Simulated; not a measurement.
# HBr under changes of volume

One of the cells (28.814 Å³/atom); the others are scaled copies at fixed shape and fractional positions:

```
Br H
1.0
     3.35378    0.00000    0.00000
     1.67689    4.03881    0.00000
     1.67689    0.00000    4.25440
Br H
1 1
Cartesian
  5.0400 4.0278 4.2065
  1.7244 0.0051 4.2396
```

The cell comes from a database or a generator and needn't be the stable form of this composition.

| Property | Result |
| --- | --- |
| Program | unnamed code |
| Functional | PBE |
| Potentials or basis | built-in PAW |
| Cutoff | 420 eV (not typed: the program's choice for these potentials) |
| k mesh | 9 × 7 × 6 |
| Occupations | fermi-dirac, width 0.05 eV |
| Spin | no spin polarisation |

| volume (Å³/atom) | energy over the lowest point (meV/atom) | pressure (GPa) | gap on the mesh (eV) | largest force (eV/Å) |
| --- | --- | --- | --- | --- |
| 27.085 | 11.13 | 1.8 | 1.73 | 0.603 |
| 27.661 | 5.70 | 1.2 | 1.67 | 0.631 |
| 28.237 | 2.16 | 0.7 | 1.61 | 0.657 |
| 28.814 | 0.31 | 0.3 | 1.55 | 0.682 |
| 29.390 | 0.00 | -0.1 | 1.50 | 0.705 |
| 29.966 | ? | ? | ? | ? |
| 30.542 | 3.42 | -0.8 | 1.39 | 0.749 |

What does the run at 29.966 Å³/atom give?

Energy over the lowest point 1.08 meV/atom; pressure -0.5 GPa; gap on the mesh 1.44 eV; largest force 0.728 eV/Å.

Worked out: A Birch-Murnaghan fit of order 3 (a polynomial in V^(-2/3)) to the other rows has its minimum at 29.22 Å³/atom with B0 = V·E''(V) = 20 GPa and B' = 4.1 at fixed shape and positions, which overstates the stiffness. It gives 1.08 meV/atom at 29.966 Å³/atom, against the run's 1.08, and -dE/dV = -0.5 GPa, against -0.5. A straight line through the other rows of the gap, of slope -2.83 eV per unit of ln V, gives 1.44 eV, against the run's 1.44.

Energies are extrapolated to zero smearing.

Caveats: odd divisions of the mesh miss points on the zone boundary, where band edges often lie, so the gap on the mesh can be too wide.

A mesh can miss the band edges. Spin-orbit coupling on Br is left out.

Time and hardware: 7 timed runs behind this (PBE single point; inputs of 2 atoms) needed 3.9 to 6.4 s of wall time each (median 4.2 s), on 2 threads of Arm Neoverse V1. Launch command: `dft run input.yaml --threads 2 --pin off --max-ram 5120MiB --backend cpu --events-out ev --progress --plain --runs-dir out`. The hosts were shared, and the program was a development build.
